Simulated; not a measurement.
**Deforming ThP**

```
Th P
1.0
     0.00000    2.93372    2.93372
     2.93372    0.00000    2.93372
     2.93372    2.93372    0.00000
Th P
1 1
Direct
  0.50000 0.50000 0.50000
  0.00000 0.00000 0.00000
```

Atoms are numbered in the order listed.

The cell is the one relaxed in the Materials Project (mp-931), not relaxed further here; entries there can be hypothetical.

No spin–orbit coupling, which matters for the heavy atoms here.

Method: DFT, PBEsol, all-electron PAW with datasets made for the crystal, scalar-relativistic.

Sampling and basis: a Γ-centred 11×11×11 k mesh, Fermi–Dirac smearing of 0.08 eV, cutoff 280 eV (chosen by the program for this cell), no spin polarisation.

The unchanged cell is at -3.73 GPa, so energy changes include a term −P ΔV where the volume moves.

In a metal, stresses and small energies carry noise from the k mesh.

x, y and z are the Cartesian axes of the cell as listed; fractional coordinates follow a strain, and an engineering shear is twice the off-diagonal strain component.

Q: With this change (equal xy, yz and zx engineering shear strains of +4 %), what becomes of the energy and stress?

A: Energy change +11 meV/atom; stress change (xx, yy, zz, yz, xz, xy) -0.02, -0.02, -0.02, -1.19, -1.19, -1.19 GPa, compression positive.

With z strained by -1 % at fixed volume: energy change +3 meV/atom; stress change (xx, yy, zz, yz, xz, xy) -1.09, -1.09, 2.37, 0.00, 0.00, 0.00 GPa, compression positive.

Q: With this change (atom 2 (P) moved by (0.0566, 0.0566, 0.0000) Å), what becomes of the energy and stress and forces?

A: Energy change +12 meV/atom; stress change (xx, yy, zz, yz, xz, xy) 0.32, 0.32, 0.00, 0.00, 0.00, -0.10 GPa, compression positive; change of the force on P2 (-0.419, -0.419, 0.000) eV/Å.

Q: What force constant does this one finite step give for P2 along its displacement (all its periodic images move with it)?

A: k = −ΔF·u/|u|² = 7.40 eV/Å², so the force pulls the atom back.

Run times: 4 timed runs behind this (inputs of 2 atoms) took 9.6 to 52 s of wall time each, on one thread (processor not recorded). The program was a development build.
